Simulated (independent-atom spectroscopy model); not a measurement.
BH₃O₃: core-loss edges

Material: BH₃O₃, density 1.648 g/cm³ (from a DFT-relaxed cell). Simulated for a thin specimen: atoms × partial cross section (first Born approximation, Dirac-Hartree-Slater continuum), single scattering, no white lines or giant resonances. Listed are K, p, d and f edges from 35 to 3200 eV; where a pair is split by more than 0.35 of the window only the lower edge is given, and overlap of windows is ignored.

Conditions: 300 keV beam, collection semi-angle 10 mrad, window 100 eV.

```csv
edge (eV),assignment,relative intensity,cross section (b)
188,B K,100.0,9530
532,O K,40.6,1290
```

**Question.** How do the shares of the listed intensity compare with the atomic fractions?

**Answer.** B: 71.1 % of the intensity, 14.3 % of the atoms; O: 28.9 % of the intensity, 42.9 % of the atoms. Partial cross sections fall steeply with edge energy. No peak is listed for H (not excited, outside the range or under the cut).
